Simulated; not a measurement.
Crystal: MgZn2.

```
Zn Mg
1.0
     2.94787    0.00000    0.00000
    -1.47394    2.55293    0.00000
     0.00000    0.00000   13.85102
Zn Mg
4 2
Direct
  0.66667 0.33333 0.15632
  0.66667 0.33333 0.50000
  0.66667 0.33333 0.84368
  0.00000 0.00000 0.00000
  0.00000 0.00000 0.32881
  0.00000 0.00000 0.67119
```

The cell comes from a database or a generator and needn't be the stable form of this composition.

Base run:

| Property | Result |
| --- | --- |
| Program | unnamed code |
| Functional | PBEsol |
| Potentials or basis | built-in PAW |
| Cutoff | 420 eV (not typed: the program's choice for these potentials) |
| k mesh | 10 × 10 × 2 |
| Occupations | gaussian, width 0.1 eV |
| Spin | no spin polarisation |

Its results: band gap on the k mesh none (metal or under the smearing width); pressure -2.8 GPa; largest force 0.106 eV/Å.

**Question.** The run is repeated on the same cell with these changes: functional from PBEsol to PBE; occupations from gaussian, width 0.1 eV to gaussian, width 0.05 eV. What comes out?

**Answer.** Band gap on the k mesh none (metal or under the smearing width); pressure 0.2 GPa; largest force 0.057 eV/Å.

Caveats: the PAW data sets come from PBE, with cores solved anew for the run's functional, which leaves a small shift of forces and pressure (some runs).

Wall-clock times with 6 atoms in the input: PBE single point, 9.8 s; PBEsol single point, 11 s. They ran on one thread of Intel Xeon at 2.3 GHz. Launch command: `dft run input.yaml --threads 1 --pin off --max-ram 3584MiB --backend cpu --events-out ev --progress --plain --runs-dir out`. The times give a sense of scale, and aren't a controlled comparison. The hosts were shared with other jobs. The program was a development build.
